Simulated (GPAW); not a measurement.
# SiC (Moissanite 3C) (F-43m) in GPAW: notebook

One crystal, SiC (Moissanite 3C), is run at these levels: PBEsol+D4, LDA, PBE; tasks: relaxation of cell and atoms, single point.

All numbers are computed with GPAW 26.7.0; they aren't measurements. Logs are shortened: lines on timing, memory, paths and dates and some standing lists are left out, and cuts for length are marked. The log counts tension as positive stress, the text compression.

**Measured values to compare with.**

From “Insight into the structural, elastic and electronic properties of a new orthorhombic 6O-SiC polytype”, 2020, pmc:7200658, for a bulk crystal of SiC: band gap 2.4 eV (indirect).

The results are compared with them further down.

### Step 1. The crystal as given

The structure is cubic, space group F-43m (No. 216). Conventional cell: a = 4.358 Å, b = 4.358 Å, c = 4.358 Å, α = 90.00°, β = 90.00°, γ = 90.00°. Si (site symmetry -43m) is surrounded by 4 C at 1.89 Å. C (site symmetry -43m) has 4 Si at 1.89 Å as nearest neighbours.

### Step 2. Relaxation of cell and atoms, PBEsol+D4

Input file run.py:

```python
from ase import Atoms
from ase.calculators.mixing import SumCalculator
from ase.filters import FrechetCellFilter
from ase.io import write
from ase.optimize import BFGS
from dftd4.ase import DFTD4
from gpaw import GPAW, PW, setup_paths

setup_paths.insert(0, '.')

atoms = Atoms(['Si', 'C'],
              cell=[[0.0, 2.179, 2.179],
                    [2.179, 0.0, 2.179],
                    [2.179, 2.179, 0.0]],
              scaled_positions=[[0.0, 0.0, 0.0],
                                [0.75, 0.75, 0.75]],
              pbc=True)

calc = GPAW(mode=PW(800),
            xc='PBEsol',
            kpts={'size': (10, 10, 10), 'gamma': True},
            occupations={'name': 'fermi-dirac', 'width': 0.05},
            nbands=11,
            convergence={'density': 1e-05, 'forces': 0.0001},
            maxiter=150,
            txt='gpaw.txt')
atoms.calc = SumCalculator([calc, DFTD4(method='pbesol')])
opt = BFGS(FrechetCellFilter(atoms), trajectory='relax.traj', logfile='-')
done = opt.run(fmax=0.02, steps=60)
calc.write('gs.gpw')
write('result.traj', atoms)
print('Converged:', done)
print('Cell:', atoms.cell.cellpar().round(4))
print('Volume:', round(atoms.get_volume(), 4))
print(atoms.get_scaled_positions().round(5))
```

Potentials or basis: PAW data sets generated in the run's folder for this functional, pw.

Command:

```console
$ gpaw-setup -f PBEsol C Si
$ OMP_NUM_THREADS=1 python run.py
```

gpaw.txt:

```text
__  _  _
 | _ |_)|_||  |
 |__||  | ||/\| - 26.7.0

Input parameters:
  mode=PW(ecut=800.0),
  convergence={'density': 1e-05, 'forces': 0.0001},
  kpts=MonkhorstPack(size=(10, 10, 10), gamma=True),
  maxiter=150,
  nbands=11,
  occupations=Occupations(name='fermi-dirac', width=0.05),
  xc=XC(name='PBEsol')

Diagonalizing LCAO Hamiltonian
Converting LCAO to pw mode

                 C

       Si

Atoms  # Å, Bohr magnetons
|   | symbol |        x |        y |        z |    initial magnetic moments |
|---|--------|----------|----------|----------|-----------------------------|
| 0 |     Si | 0.000000 | 0.000000 | 0.000000 | ( 0.0000,  0.0000,  0.0000) |
| 1 |      C | 3.268500 | 3.268500 | 3.268500 | ( 0.0000,  0.0000,  0.0000) |

Unit cell  # Å
| periodic |        x |        y |        z |  lengths |    angles |
|----------|----------|----------|----------|----------|-----------|
|      yes | 0.000000 | 2.179000 | 2.179000 | 3.081571 | 60.000000 |
|      yes | 2.179000 | 0.000000 | 2.179000 | 3.081571 | 60.000000 |
|      yes | 2.179000 | 2.179000 | 0.000000 | 3.081571 | 60.000000 |

Number of symmetries: 24
Symmetry operations  # r_c * U_cc + t_c -> r_c
|    | kind |            matrix            |
|----|------|------------------------------|
|  0 |  E   |  1, 0, 0,  0, 1, 0,  0, 0, 1 |
|  1 |  σ   |  1, 0, 0,  0, 0, 1,  0, 1, 0 |
|  2 |  σ   |  1, 0,-1,  0, 1,-1,  0, 0,-1 |
|  3 |  C3  |  1, 0,-1,  0, 0,-1,  0, 1,-1 |
|  4 |  C3  |  1,-1, 0,  0,-1, 1,  0,-1, 0 |
|  5 |  σ   |  1,-1, 0,  0,-1, 0,  0,-1, 1 |
|  6 |  σ   |  0, 1, 0,  1, 0, 0,  0, 0, 1 |
|  7 |  C3  |  0, 1, 0,  0, 0, 1,  1, 0, 0 |
|  8 |  C2  |  0, 1,-1,  1, 0,-1,  0, 0,-1 |
|  9 |  S4  |  0, 1,-1,  0, 0,-1,  1, 0,-1 |
| 10 |  C3  |  0, 0, 1,  1, 0, 0,  0, 1, 0 |
| 11 |  σ   |  0, 0, 1,  0, 1, 0,  1, 0, 0 |
| 12 |  S4  |  0, 0,-1,  1, 0,-1,  0, 1,-1 |
| 13 |  C3  |  0, 0,-1,  0, 1,-1,  1, 0,-1 |
| 14 |  S4  |  0,-1, 1,  1,-1, 0,  0,-1, 0 |
| 15 |  C2  |  0,-1, 1,  0,-1, 0,  1,-1, 0 |
| 16 |  C3  |  0,-1, 0,  1,-1, 0,  0,-1, 1 |
| 17 |  S4  |  0,-1, 0,  0,-1, 1,  1,-1, 0 |
| 18 |  S4  | -1, 1, 0, -1, 0, 1, -1, 0, 0 |
| 19 |  C3  | -1, 1, 0, -1, 0, 0, -1, 0, 1 |
| 20 |  C3  | -1, 0, 1, -1, 1, 0, -1, 0, 0 |
| 21 |  S4  | -1, 0, 1, -1, 0, 0, -1, 1, 0 |
| 22 |  σ   | -1, 0, 0, -1, 1, 0, -1, 0, 1 |
| 23 |  C2  | -1, 0, 0, -1, 0, 1, -1, 1, 0 |

BZ-sampling:
  Number of BZ points: 1000
  Number of IBZ points: 47

  Monkhorst-Pack size: [10, 10, 10]
  Monkhorst-Pack shift: [0.05, 0.05, 0.05]
[... 157 lines left out ...]
Fermi level: 8.825
Eigenvalues  # (at kpt = [0.000, 0.000, 0.000])
| band index |      eig [eV] | occ [0-2] |
|------------|---------------|-----------|
|          0 |        -7.244 |     2.000 |
|          1 |         8.187 |     2.000 |
|          2 |         8.187 |     2.000 |
|          3 |         8.187 |     2.000 |
|          4 |        14.408 |     0.000 |
|          5 |        15.426 |     0.000 |
|          6 |        15.426 |     0.000 |
|          7 |        15.426 |     0.000 |
|          8 |        22.648 |     0.000 |
|          9 |        22.650 |     0.000 |
|         10 |        24.453 |     0.000 |

Gap: 1.237 eV
Transition (v -> c):
  (s=0, k=0, n=3, [0.00, 0.00, 0.00]) -> (s=0, k=41, n=4, [0.50, 0.50, 0.00])
Direct/indirect transitions are different
Direct gap: 4.450 eV
Transition at: (s=0, k=41, n=3, [0.50, 0.50, 0.00])

Stress tensor  # eV/Ang^3
|         x |         y |         z |
|-----------|-----------|-----------|
| -0.006191 | -0.000000 | -0.000000 |
| -0.000000 | -0.006191 |  0.000000 |
| -0.000000 |  0.000000 | -0.006191 |

Forces  # eV/Ang
|        x |       y |        z |
|----------|---------|----------|
|  0.00000 | 0.00000 | -0.00000 |  # Si   0
| -0.00000 | 0.00000 |  0.00000 |  # C    1

Diagonalizing LCAO Hamiltonian
Converting LCAO to pw mode

                 C

       Si

Atoms  # Å, Bohr magnetons
|   | symbol |         x |         y |         z |    initial magnetic moments |
|---|--------|-----------|-----------|-----------|-----------------------------|
| 0 |     Si | -0.000000 | -0.000000 | -0.000000 | ( 0.0000,  0.0000,  0.0000) |
| 1 |      C |  3.266321 |  3.266321 |  3.266321 | ( 0.0000,  0.0000,  0.0000) |

Unit cell  # Å
| periodic |        x |        y |        z |  lengths |    angles |
|----------|----------|----------|----------|----------|-----------|
|      yes | 0.000000 | 2.177547 | 2.177547 | 3.079517 | 60.000000 |
|      yes | 2.177547 | 0.000000 | 2.177547 | 3.079517 | 60.000000 |
|      yes | 2.177547 | 2.177547 | 0.000000 | 3.079517 | 60.000000 |

Number of symmetries: 6
Symmetry operations  # r_c * U_cc + t_c -> r_c
|   | kind |            matrix            |
|---|------|------------------------------|
| 0 |  E   |  1, 0, 0,  0, 1, 0,  0, 0, 1 |
| 1 |  σ   |  1, 0, 0,  0, 0, 1,  0, 1, 0 |
| 2 |  σ   |  0, 1, 0,  1, 0, 0,  0, 0, 1 |
| 3 |  C3  |  0, 1, 0,  0, 0, 1,  1, 0, 0 |
| 4 |  C3  |  0, 0, 1,  1, 0, 0,  0, 1, 0 |
| 5 |  σ   |  0, 0, 1,  0, 1, 0,  1, 0, 0 |

BZ-sampling:
  Number of BZ points: 1000
  Number of IBZ points: 116

  Monkhorst-Pack size: [10, 10, 10]
  Monkhorst-Pack shift: [0.05, 0.05, 0.05]

K-points  # in reciprocal-cell coordinates
|     |                                coordinates |     weight |
|-----|--------------------------------------------|------------|
|   0 | (  0.00000000,   0.00000000,   0.00000000) | 0.00100000 |
|   1 | (  0.10000000,   0.00000000,  -0.10000000) | 0.00600000 |
|   2 | (  0.10000000,   0.00000000,   0.00000000) | 0.00600000 |
|   3 | (  0.10000000,   0.10000000,  -0.10000000) | 0.00600000 |
|   4 | (  0.10000000,   0.10000000,   0.00000000) | 0.00600000 |
|   5 | (  0.10000000,   0.10000000,   0.10000000) | 0.00200000 |
|   6 | (  0.20000000,  -0.10000000,  -0.10000000) | 0.00600000 |
|   7 | (  0.20000000,   0.00000000,  -0.20000000) | 0.00600000 |
|   8 | (  0.20000000,   0.00000000,  -0.10000000) | 0.01200000 |
|   9 | (  0.20000000,   0.00000000,   0.00000000) | 0.00600000 |
| ... |                                            |            |
| 115 | (  0.50000000,   0.50000000,   0.50000000) | 0.00100000 |

Plane wave coefficients: 1073
Cutoff: 800.0 eV
[... 138 lines left out ...]
Fermi level: 8.847
Eigenvalues  # (at kpt = [0.000, 0.000, 0.000])
| band index |      eig [eV] | occ [0-2] |
|------------|---------------|-----------|
|          0 |        -7.237 |     2.000 |
|          1 |         8.210 |     2.000 |
|          2 |         8.210 |     2.000 |
|          3 |         8.210 |     2.000 |
|          4 |        14.455 |     0.000 |
|          5 |        15.463 |     0.000 |
|          6 |        15.463 |     0.000 |
|          7 |        15.463 |     0.000 |
|          8 |        22.683 |     0.000 |
|          9 |        22.684 |     0.000 |
|         10 |        24.507 |     0.000 |

Gap: 1.235 eV
Transition (v -> c):
  (s=0, k=0, n=3, [0.00, 0.00, 0.00]) -> (s=0, k=110, n=4, [0.50, 0.50, 0.00])
Direct/indirect transitions are different
Direct gap: 4.452 eV
Transition at: (s=0, k=110, n=3, [0.50, 0.50, 0.00])

Stress tensor  # eV/Ang^3
|         x |         y |         z |
|-----------|-----------|-----------|
| -0.009025 | -0.000000 | -0.000000 |
| -0.000000 | -0.009025 | -0.000000 |
| -0.000000 | -0.000000 | -0.009025 |

Forces  # eV/Ang
|       x |       y |       z |
|---------|---------|---------|
| 0.00000 | 0.00000 | 0.00000 |  # Si   0
| 0.00000 | 0.00000 | 0.00000 |  # C    1

Interpolating wave functions to new cell

                 C

       Si

Atoms  # Å, Bohr magnetons
|   | symbol |        x |        y |        z |    initial magnetic moments |
|---|--------|----------|----------|----------|-----------------------------|
| 0 |     Si | 0.000000 | 0.000000 | 0.000000 | ( 0.0000,  0.0000,  0.0000) |
| 1 |      C | 3.261421 | 3.261421 | 3.261421 | ( 0.0000,  0.0000,  0.0000) |

Unit cell  # Å
| periodic |        x |        y |        z |  lengths |    angles |
|----------|----------|----------|----------|----------|-----------|
|      yes | 0.000000 | 2.174281 | 2.174281 | 3.074897 | 60.000000 |
|      yes | 2.174281 | 0.000000 | 2.174281 | 3.074897 | 60.000000 |
|      yes | 2.174281 | 2.174281 | 0.000000 | 3.074897 | 60.000000 |

Number of symmetries: 6
Symmetry operations  # r_c * U_cc + t_c -> r_c
|   | kind |            matrix            |
|---|------|------------------------------|
| 0 |  E   |  1, 0, 0,  0, 1, 0,  0, 0, 1 |
| 1 |  σ   |  1, 0, 0,  0, 0, 1,  0, 1, 0 |
| 2 |  σ   |  0, 1, 0,  1, 0, 0,  0, 0, 1 |
| 3 |  C3  |  0, 1, 0,  0, 0, 1,  1, 0, 0 |
| 4 |  C3  |  0, 0, 1,  1, 0, 0,  0, 1, 0 |
| 5 |  σ   |  0, 0, 1,  0, 1, 0,  1, 0, 0 |

BZ-sampling:
  Number of BZ points: 1000
  Number of IBZ points: 116

  Monkhorst-Pack size: [10, 10, 10]
  Monkhorst-Pack shift: [0.05, 0.05, 0.05]

K-points  # in reciprocal-cell coordinates
|     |                                coordinates |     weight |
|-----|--------------------------------------------|------------|
|   0 | (  0.00000000,   0.00000000,   0.00000000) | 0.00100000 |
|   1 | (  0.10000000,   0.00000000,  -0.10000000) | 0.00600000 |
|   2 | (  0.10000000,   0.00000000,   0.00000000) | 0.00600000 |
|   3 | (  0.10000000,   0.10000000,  -0.10000000) | 0.00600000 |
|   4 | (  0.10000000,   0.10000000,   0.00000000) | 0.00600000 |
|   5 | (  0.10000000,   0.10000000,   0.10000000) | 0.00200000 |
|   6 | (  0.20000000,  -0.10000000,  -0.10000000) | 0.00600000 |
|   7 | (  0.20000000,   0.00000000,  -0.20000000) | 0.00600000 |
|   8 | (  0.20000000,   0.00000000,  -0.10000000) | 0.01200000 |
|   9 | (  0.20000000,   0.00000000,   0.00000000) | 0.00600000 |
| ... |                                            |            |
| 115 | (  0.50000000,   0.50000000,   0.50000000) | 0.00100000 |

Plane wave coefficients: 1073
Cutoff: 800.0 eV
[... 136 lines left out ...]
Fermi level: 8.896
Eigenvalues  # (at kpt = [0.000, 0.000, 0.000])
| band index |      eig [eV] | occ [0-2] |
|------------|---------------|-----------|
|          0 |        -7.222 |     2.000 |
|          1 |         8.261 |     2.000 |
|          2 |         8.261 |     2.000 |
|          3 |         8.261 |     2.000 |
|          4 |        14.559 |     0.000 |
|          5 |        15.545 |     0.000 |
|          6 |        15.545 |     0.000 |
|          7 |        15.545 |     0.000 |
|          8 |        22.760 |     0.000 |
|          9 |        22.760 |     0.000 |
|         10 |        24.628 |     0.000 |

Gap: 1.231 eV
Transition (v -> c):
  (s=0, k=0, n=3, [0.00, 0.00, 0.00]) -> (s=0, k=110, n=4, [0.50, 0.50, 0.00])
Direct/indirect transitions are different
Direct gap: 4.457 eV
Transition at: (s=0, k=110, n=3, [0.50, 0.50, 0.00])

Stress tensor  # eV/Ang^3
|         x |         y |         z |
|-----------|-----------|-----------|
| -0.015483 | -0.000000 | -0.000000 |
| -0.000000 | -0.015483 | -0.000000 |
| -0.000000 | -0.000000 | -0.015483 |

Forces  # eV/Ang
|       x |       y |       z |
|---------|---------|---------|
| 0.00000 | 0.00000 | 0.00000 |  # Si   0
| 0.00000 | 0.00000 | 0.00000 |  # C    1

# Writing to gs.gpw (mode='')
```

Wall time 77 s (1 thread of Arm Neoverse V1, shared host); peak memory 0.24 GiB.

Results:

```yaml
Free_energy: -16.2353 eV
Relaxed_volume: 10.28 Å³/atom
Relaxed_cell: a = 3.075 Å, b = 3.075 Å, c = 3.075 Å, α = 60.00°, β = 60.00°, γ = 60.00°
Space_group_after_relaxing_to_0.05_Å: F-43m (No. 216)
Energy_gained_by_relaxing: 0.2 meV/atom
Ionic_steps: 3
Pressure_after_relaxing: 0.0 GPa
Band_gap_on_the_k_mesh: 1.23 eV, indirect (least direct gap 4.46 eV)
Dispersion_energy_per_atom: -0.187 eV
```

The path:
| step | energy change (eV) | largest force (eV/Å) | pressure (GPa) | volume (Å³) |
| --- | --- | --- | --- | --- |
| 1 | 0.0000 | 0.0000 | -1.45 | 20.69 |
| 2 | -0.0002 | 0.0000 | -1.00 | 20.65 |
| 3 | -0.0004 | 0.0000 | 0.01 | 20.56 |

Final structure:
```
CELL_PARAMETERS angstrom
0.00000 2.17428 2.17428
2.17428 0.00000 2.17428
2.17428 2.17428 0.00000
ATOMIC_POSITIONS crystal
Si 0.00000 0.00000 0.00000
C 0.75000 0.75000 0.75000
```

Levels at points of the mesh, in eV from the valence-band top:
```
           k point  band 1  band 2  band 3  band 4  band 5  band 6  band 7
(0.00, 0.00, 0.00)  -15.48    0.00    0.00    0.00    6.30    7.28    7.28
(0.50, 0.00, 0.00)  -11.85   -8.64   -1.06   -1.06    5.43    7.16    7.16
(0.50, 0.50, 0.00)  -10.38   -7.86   -3.23   -3.23    1.23    4.21   14.03
(0.50, 0.50, 0.50)  -11.85   -8.64   -1.06   -1.06    5.43    7.16    7.16
```

Caveat: the real-space grid changes only in steps as the cell moves. A k mesh can miss the band edges.

### Step 3. Single point, LDA

Input file run.py:

```python
from ase import Atoms
from ase.dft.bandgap import bandgap
from ase.io import write
from ase.units import GPa
from gpaw import GPAW, PW

atoms = Atoms(['Si', 'C'],
              cell=[[0.0, 2.179, 2.179],
                    [2.179, 0.0, 2.179],
                    [2.179, 2.179, 0.0]],
              scaled_positions=[[0.0, 0.0, 0.0],
                                [0.75, 0.75, 0.75]],
              pbc=True)

calc = GPAW(mode=PW(600),
            xc='LDA',
            kpts={'size': (8, 8, 8), 'gamma': True},
            occupations={'name': 'fermi-dirac', 'width': 0.05},
            nbands=11,
            maxiter=120,
            txt='gpaw.txt')
atoms.calc = calc
energy = atoms.get_potential_energy()
forces = atoms.get_forces()
stress = atoms.get_stress()
calc.write('gs.gpw')
write('result.traj', atoms)
print(f'Energy: {energy:.6f} eV')
print('Forces (eV/A):')
print(forces.round(4))
print('Stress (GPa):', (stress / GPa).round(3))
print('Fermi level:', round(calc.get_fermi_level(), 4), 'eV')
print(f'Gap: {bandgap(calc)[0]:.4f} eV, direct: {bandgap(calc, direct=True)[0]:.4f} eV')
```

Potentials or basis: the program's PAW data sets (release 1.2.1) made for this functional, pw.

Command:

```console
$ OMP_NUM_THREADS=1 python run.py
```

Run time: 5.8 s. Hardware: 1 thread of Arm Neoverse V1, shared host; peak memory 0.13 GiB.

Results (log left out):

```yaml
Free_energy: -16.5898 eV
Pressure: -3.1 GPa
Band_gap_on_the_k_mesh: 1.31 eV, indirect (least direct gap 4.51 eV)
```

Levels at points of the mesh, in eV from the valence-band top:
| k point | band 1 | band 2 | band 3 | band 4 | band 5 | band 6 | band 7 |
| --- | --- | --- | --- | --- | --- | --- | --- |
| (0.00, 0.00, 0.00) | -15.33 | 0.00 | 0.00 | 0.00 | 6.34 | 7.20 | 7.20 |
| (0.50, 0.50, 0.00) | -10.22 | -7.82 | -3.20 | -3.20 | 1.31 | 4.19 | 13.85 |
| (0.50, 0.50, 0.50) | -11.71 | -8.56 | -1.05 | -1.05 | 5.39 | 7.14 | 7.14 |

Caveat: the cutoff is short for stress and forces, so pressures can be off by a GPa or more.

### Step 4. Single point, PBE

Edit run.py of step 3 so:

```diff
@@ -15,3 +15,3 @@
 calc = GPAW(mode=PW(600),
-            xc='LDA',
+            xc='PBE',
             kpts={'size': (8, 8, 8), 'gamma': True},
```

Potentials or basis: GPAW PAW data sets (gpaw-data 1.2.1), pw.

Command:

```console
$ OMP_NUM_THREADS=1 python run.py
```

Wall time 6.2 s (1 thread of Arm Neoverse V1, shared host); peak memory 0.13 GiB.

It converged, with:

* Free energy: -14.9706 eV
* Pressure: 4.7 GPa
* Band gap on the k mesh: 1.35 eV, indirect (least direct gap 4.54 eV)

Levels at points of the mesh, in eV from the valence-band top:
| k point | band 1 | band 2 | band 3 | band 4 | band 5 | band 6 | band 7 |
| --- | --- | --- | --- | --- | --- | --- | --- |
| (0.00, 0.00, 0.00) | -15.41 | 0.00 | 0.00 | 0.00 | 6.26 | 7.30 | 7.30 |
| (0.50, 0.50, 0.00) | -10.39 | -7.80 | -3.19 | -3.19 | 1.35 | 4.31 | 14.03 |
| (0.50, 0.50, 0.50) | -11.84 | -8.55 | -1.05 | -1.05 | 5.43 | 7.22 | 7.22 |

Caveat: the cutoff is short for stress and forces, so pressures can be off by a GPa or more.

### Step 5. Overview

| task | level | potentials or basis | cell | k mesh | cutoff (eV) | maxiter | optimizer | fmax | max steps | convergence | gap on the mesh (eV) | pressure (GPa) |
| --- | --- | --- | --- | --- | --- | --- | --- | --- | --- | --- | --- | --- |
| relaxation of cell and atoms | PBEsol+D4 | PAW data sets generated in the run's folder for this functional, pw | relaxed | 10 × 10 × 10 | 800 | 150 | BFGS | 0.02 eV/Å | 60 | density=1e-05 forces=0.0001 | 1.23 | 0.0 |
| single point | LDA | the program's PAW data sets (release 1.2.1) made for this functional, pw | as given | 8 × 8 × 8 | 600 | 120 | - | - | - | default | 1.31 | -3.1 |
| single point | PBE | GPAW PAW data sets (gpaw-data 1.2.1), pw | as given | 8 × 8 × 8 | 600 | 120 | - | - | - | default | 1.35 | 4.7 |

Alike in all rows: no spin polarisation; smearing fermi-dirac 0.05 eV.

Caveats: the cutoff is short for stress and forces, so pressures can be off by a GPa or more (some runs); the real-space grid changes only in steps as the cell moves (some runs).

Total energies depend on the potentials used, so only differences within one code and one set of settings carry meaning.

### Step 6. Against experiment

Step 3. Measured gap of SiC: 2.4 eV (indirect; quoted in “Insight into the structural, elastic and electronic properties of a new orthorhombic 6O-SiC polytype”, 2020, pmc:7200658). This calculation gives 1.31 eV (-1.09 eV). The value is that of LDA on a finite k mesh, which can miss the band edges, without temperature or zero-point motion. Semilocal functionals fall short of measured gaps as a rule.

Step 4. A measured gap of SiC is 2.4 eV (indirect; quoted in “Insight into the structural, elastic and electronic properties of a new orthorhombic 6O-SiC polytype”, 2020, pmc:7200658); the calculated 1.35 eV misses it by -1.05 eV. The value is that of PBE on a finite k mesh, which can miss the band edges, without temperature or zero-point motion. Semilocal functionals fall short of measured gaps as a rule.
